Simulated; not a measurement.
BaMn2P2:

```
CELL_PARAMETERS angstrom
-2.01850 2.01850 6.53050
2.01850 -2.01850 6.53050
2.01850 2.01850 -6.53050
ATOMIC_POSITIONS crystal
Ba 0.00000 0.00000 0.00000
Mn 0.25000 0.75000 0.50000
Mn 0.75000 0.25000 0.50000
P 0.64300 0.64300 0.00000
P 0.35700 0.35700 0.00000
```

- Program: an electronic-structure code
- Task: relaxation of cell and atoms
- Functional: BLYP
- Dispersion: D4
- Potentials or basis: built-in PAW
- Cutoff: 420 eV (not typed: the program's choice for these potentials)
- k mesh: 9 × 9 × 9
- Occupations: fermi-dirac, width 0.05 eV
- Spin: collinear spin, ferromagnetic start
- Starting moments: [0.0, 4.0, 4.0, 0.0, 0.0] μB

At the start: volume 21.29 Å³/atom.

**Question.** How do energy, volume and symmetry change on relaxing?

**Answer.** It ends after 7 steps and the volume is 18.53 Å³/atom (-13.0 %); space group I4/mmm (No. 139, to 0.05 Å); moment 2.84 μB per cell.

The path:
```tsv
step	energy change (eV)	largest force (eV/Å)	volume (Å³)
1	0.0000	1.4568	106.43
2	-0.6702	1.1805	96.04
3	-0.7906	0.6336	94.69
4	-0.8398	0.0504	92.32
5	-0.8404	0.0133	92.59
6	-0.8404	0.0017	92.63
7	-0.8392	0.0017	92.63
```

Final structure:
```cif
data_structure
_symmetry_space_group_name_H-M 'P 1'
_symmetry_Int_Tables_number 1
_cell_length_a 6.9906
_cell_length_b 6.9906
_cell_length_c 6.9906
_cell_angle_alpha 148.565
_cell_angle_beta 148.565
_cell_angle_gamma 45.052
_cell_volume 92.63
loop_
_atom_site_label
_atom_site_type_symbol
_atom_site_fract_x
_atom_site_fract_y
_atom_site_fract_z
_atom_site_occupancy
Ba1 Ba 0.00000 0.00000 0.00000 1
Mn1 Mn 0.25000 0.75000 0.50000 1
Mn2 Mn 0.75000 0.25000 0.50000 1
P1 P 0.65181 0.65181 0.00000 1
P2 P 0.34819 0.34819 0.00000 1
```

Caveat: the plane-wave basis is chosen anew once the cell has moved, so the energies of steps on either side of that aren't comparable; the volume moved by -13 % from the deposited cell, more than functionals usually miss; only a ferromagnetic start was run, and an antiferromagnetic order may lie lower in energy; pairwise dispersion overbinds metals, which lowers pressure and volume; the PAW data sets come from PBE, with cores solved anew for the run's functional, which leaves a small shift of forces and pressure.

Timing: the BLYP+D4 cell relaxation behind this (5 atoms in its input) took 5.4 min of wall time on 2 threads of Intel Xeon at 2.5 GHz (Skylake/Cascade Lake), with a peak memory of 0.77 GiB. Command: `dft run input.yaml --threads 2 --pin off --max-ram 5632MiB --backend cpu --events-out ev --progress --plain --runs-dir out`. The host was shared, and the program was a development build.
